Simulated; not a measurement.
Te2Pd: what changed settings do

The reference input for the program (plane-wave DFT with PAW):

```yaml
crystal:
  lattice:
    - [4.0700878408, 0.0, 0.0]
    - [-2.0350439204, 3.5247994658, 0.0]
    - [0.0, 0.0, 5.23308461]
  atoms:
    - { symbol: Te, position: [0.33333333, 0.66666667, 0.26109091] }
    - { symbol: Te, position: [0.66666667, 0.33333333, 0.73890909] }
    - { symbol: Pd, position: [0.0, 0.0, 0.0] }
basis:
  ecutwfc: 420
kpoints:
  mp_grid: { grid: [6, 6, 4] }
hamiltonian:
  xc: pbe
scf:
  occupations: { method: gaussian, width: 0.1 }
output:
  forces: true
  stress: true
  eigenvalues: true
```

Command:

```bash
dft run input.yaml --threads 1 --pin off --max-ram 1331MiB --backend cpu --events-out ev --progress --plain --runs-dir out
```

The run converges in 6 SCF iterations on 24 irreducible k-points: pressure 1.30 GPa, largest force 0.080 eV/Å, no gap.

Settings here are deliberately varied, not converged. Each trial's input is given as a difference from the reference's; energies are extrapolated to zero smearing where there is one, and pressure is positive in compression.

Trial 1:

```diff
 hamiltonian:
-  xc: pbe
+  xc: blyp
 scf:
-  occupations: { method: gaussian, width: 0.1 }
+  occupations: { method: tetrahedron }
```

The run converges in 8 SCF iterations on 24 irreducible k-points: pressure 7.26 GPa, largest force 0.320 eV/Å, no gap. It warns that the printed bands weren't solved further after the SCF; that forces and stress under tetrahedra may miss the energy's slope. Forces of BLYP on these PAW sets can be off by 10 %.

Trial 2:

```diff
 scf:
-  occupations: { method: gaussian, width: 0.1 }
+  occupations: { method: gaussian, width: 0.45 }
```

The run converges in 6 SCF iterations on 24 irreducible k-points: energy 1.71 meV per atom below the reference, pressure 1.48 GPa, largest force 0.150 eV/Å, no gap.

Trial 3:

```diff
 hamiltonian:
-  xc: pbe
+  xc: rpbe
```

The run converges in 6 SCF iterations on 24 irreducible k-points: pressure 3.31 GPa, largest force 0.159 eV/Å, no gap. Forces of RPBE on these PAW sets can be off by 10 %.

Trial 4:

```diff
 scf:
+  max_iter: 55
+accuracy: best
```

The program refuses the input:

```text
Error: YAML parse error: error: line 23 column 1: unknown variant `best`, expected one of low, medium, high
```

Trial 5:

```diff
 basis:
-  ecutwfc: 420
+  ecutwfc: 540
 scf:
-  occupations: { method: gaussian, width: 0.1 }
+  occupations: { method: fermi_dirac, width: "0.02 Ry" }
```

The run converges in 6 SCF iterations on 24 irreducible k-points: energy 3.29 meV per atom below the reference, pressure 1.74 GPa, largest force 0.189 eV/Å, no gap.

Trial 6:

```diff
 basis:
-  ecutwfc: 420
+  ecutwfc: 620
```

The run converges in 6 SCF iterations on 24 irreducible k-points: energy 1.85 meV per atom below the reference, pressure 1.28 GPa, largest force 0.079 eV/Å, no gap.

Wall times with 3 atoms in the input, where recorded: RPBE single point, 6 s; PBE single point (4 runs), 5.3 to 10 s each; BLYP single point, 7.3 s. They ran on one thread (processor not recorded). The times give a sense of scale, and aren't a controlled comparison. The program was a development build.
